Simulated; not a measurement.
## Structure optimisation: zirconium, hcp

Theory: DFT, LDA (PW92), plane waves (420 eV) with PAW, scalar-relativistic. The PAW files were generated under PBE, with cores re-solved for the functional.

k-point mesh 11×11×6, Fermi-Dirac smearing 0.05 eV, starting moments 1.00 ×2 μB. Cell and atoms relax.

Starting structure:

```
Zr
1.0
     3.23200    0.00000    0.00000
    -1.61600    2.79899    0.00000
     0.00000    0.00000    5.14700
Zr
2
Direct
  0.33333 0.66667 0.25000
  0.66667 0.33333 0.75000
```

Problem. The pressure at the start is -6.2 GPa. By how much does the volume change?

Solution. From 23.28 to 21.78 Å³ per atom, -6.5 %. The final cell has a = 3.149 Å, c = 5.070 Å (c/a = 1.610).

Problem. How much energy does the relaxation gain?

Solution. 30.3 meV per atom.

Path of the relaxation (the plane waves are chosen anew near the end, which can shift the energy a little):

```csv
step,E − E(final) (meV/atom),V (Å³/atom),P (GPa),max force (eV/Å)
0,30.29,23.281,-6.16,0.000
1,0.08,21.890,-0.49,0.000
2,-0.12,21.773,0.04,0.000
3,-0.13,21.777,0.01,0.000
4,0.00,21.777,0.01,0.000
```

Problem. Which magnetic state does it end in?

Solution. non-magnetic.

Timing: a run of the calculation behind this (2 atoms in its input) took 9.8 s on 4 threads (processor not recorded). The program was a development build.
